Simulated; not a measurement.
Input and command of a plane-wave DFT calculation:

```yaml
crystal:
  lattice:
    - [4.5484769745, 0.0, 0.0]
    - [0.0, -4.5484769745, 0.0]
    - [0.0, 0.0, -4.5484769745]
  atoms:
    - { symbol: Ga, position: [-0.1038076239, 0.0011496039, -0.0185862338] }
    - { symbol: Ga, position: [0.4757566685, 0.515445705, -0.0159228209] }
    - { symbol: Ga, position: [0.5633434753, -0.0916610854, 0.4185460221] }
    - { symbol: Ga, position: [0.0561912673, 0.4988622809, 0.4678358974] }
    - { symbol: "N", position: [0.8558920727, 0.7485889402, 0.7360389348] }
    - { symbol: "N", position: [0.2807149368, 0.2615805254, 0.8472647442] }
    - { symbol: "N", position: [0.2579073297, 0.7601728374, 0.3202090781] }
    - { symbol: "N", position: [0.6140018737, 0.3058611925, 0.2446143781] }
basis:
  ecutwfc: 420
kpoints:
  mp_grid: { grid: [6, 6, 6] }
hamiltonian:
  xc: pbe
scf:
  occupations: { method: gaussian, width: 0.05 }
output:
  forces: true
  stress: true
  eigenvalues: true
```

```bash
dft run input.yaml --threads 1 --pin off --max-ram 2560MiB --backend cpu --events-out ev --progress --plain --runs-dir out
```

Processor: Intel(R) Xeon(R) 6975P-C (Granite Rapids), 1 thread, on a host shared with other jobs.

Question: Estimate time, memory and problem size.

Answer: About 20 s on 1 thread of Intel(R) Xeon(R) 6975P-C (Granite Rapids), with other jobs on the host, peak memory 0.61 GiB. It solves 44 bands at 112 k points (the mesh reduced by the symmetry that the task leaves, which can be less than the crystal's) with about 1839 plane waves, in 8 SCF iterations.
